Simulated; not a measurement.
Zr$_{2}$O: pressure against volume

Zr$_{2}$O, P312, a = 5.597 Å, c = 10.345 Å. The structure is a Materials Project entry; whether it is the stable form wasn't checked. The program: PBEsol, PAW, 420 eV, Γ-centred 6×6×4 mesh on 18 atoms, Gaussian smearing 0.10 eV; no spin polarisation. Shape and atoms are relaxed at each volume; pressure is positive in compression.

| V (Å³/atom) | P (GPa) |
| --- | --- |
| 13.718 | ? |
| 14.186 | 19.05 |
| 14.654 | 11.71 |
| 15.121 | 5.40 |
| 15.589 | 0.00 |
| 16.057 | -4.63 |
| 16.524 | -8.59 |
| 17.148 | -12.97 |

Task: Take V0 = 15.589 Å³/atom, fit the third-order Birch–Murnaghan form to the other rows, and predict the missing pressure.

Result: With the Eulerian strain f = ½[(V0/V)^(2/3) − 1] and y = P/[3f(1 + 2f)^(5/2)], the form is the line y = B0 + 1.5 B0 (B0′ − 4) f. Rows (f, y): 0.03245, 167.2; 0.02105, 167.3; 0.01026, 166.8; -0.00976, 166.1; -0.01904, 165.7; -0.03078, 164.6. Means f = 0.0006967, y = 166.28; Σ(Δf)² = 0.003004, ΣΔfΔy = 0.1212; the slope is their ratio. y = 166.3 + 40.34 f GPa, so B0 = 166.3 GPa and B0′ = 4 + 2 × (40.34)/(3 × 166.3) = 4.16. At V = 13.718, f = 0.04449, y = 168.09 and P = 27.76 GPa. The run gave 27.62 GPa, so the fit is 0.14 GPa too high, a small miss on the scale of the series.

Cost: 8 runs of about 36 core-minutes in all, on Oxide Virtual Turin-like Processor (Zen 5) (shared hosts).

The pressure rises faster under compression than it falls under expansion, as expected when short-range repulsion between the ion cores and their closed shells grows steeply while the cohesive attraction changes more slowly. A bulk modulus of 166.3 GPa puts Zr$_{2}$O well above elemental zirconium. The probable reason is that oxygen in the interstices of the metal lattice adds stiff, polar Zr–O bonds to the metallic d bonding.

The small overshoot at the smallest volume has a visible origin. The reduced pressure y climbs across the expanded rows but is nearly flat over the two most compressed ones, 167.3 and 167.2. A single straight line therefore carries the slope of the expanded side into a region where it no longer holds. This suggests a higher-order strain term, though a small volume-dependent basis-set error in the stress could bend y similarly. B0 is thus better determined than B0′, whose value depends on the strain range fitted. How the compression divides between a and c can't be read from volumes alone.
